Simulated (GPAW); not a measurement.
Crystal: ZnCdSeS.

```
CELL_PARAMETERS angstrom
4.10752 0.00000 0.00000
-2.05376 3.55722 0.00000
0.00000 0.00000 6.82765
ATOMIC_POSITIONS crystal
Cd 0.00000 0.00000 0.51697
Se 0.33333 0.66667 0.35357
Zn 0.33333 0.66667 0.98950
S 0.00000 0.00000 0.89196
```

The cell comes from a database or a generator and needn't be the stable form of this composition.

- Program: GPAW 26.7.0
- Task: single point
- Functional: PBE
- Potentials or basis: GPAW PAW data sets (gpaw-data 1.2.1)
- Cutoff: 600 eV
- Basis: pw
- k mesh: 8 × 8 × 4
- Occupations: fermi-dirac, width 0.05 eV
- Spin: no spin polarisation

On this cell: pressure -0.6 GPa; largest force 0.040 eV/Å; band gap on the k mesh 0.57 eV, direct.

The same run follows on a disturbed copy (atoms moved at random, drawn with an rms of 0.05 Å):

```
CELL_PARAMETERS angstrom
4.10752 0.00000 0.00000
-2.05376 3.55722 0.00000
0.00000 0.00000 6.82765
ATOMIC_POSITIONS crystal
Cd 0.99443 0.99756 0.51566
Se 0.33883 0.65544 0.34964
Zn 0.33249 0.67031 0.98851
S 0.00869 0.01029 0.89016
```

Task: What does the disturbed cell give?

Result: The energy moves by +4.1 meV/atom; pressure -0.6 GPa; largest force 0.364 eV/Å; band gap on the k mesh 0.55 eV, direct.

Forces in eV/Å, atoms in the order of the input:
```
Cd   0.276 -0.125 -0.028
Se  -0.295  0.172  0.126
Zn   0.080  0.065 -0.034
S   -0.061 -0.112 -0.064
```

Stress tensor (GPa, compression positive):
```
-1.16  0.59  0.46
 0.59 -0.25 -0.13
 0.46 -0.13 -0.31
```

Of two timed runs behind this (PBE single point; inputs of 4 atoms), the shorter needed 42 s of wall time and the longer 2.3 min, on one thread of Intel Xeon 6975P-C (Granite Rapids). The hosts were shared with other jobs.
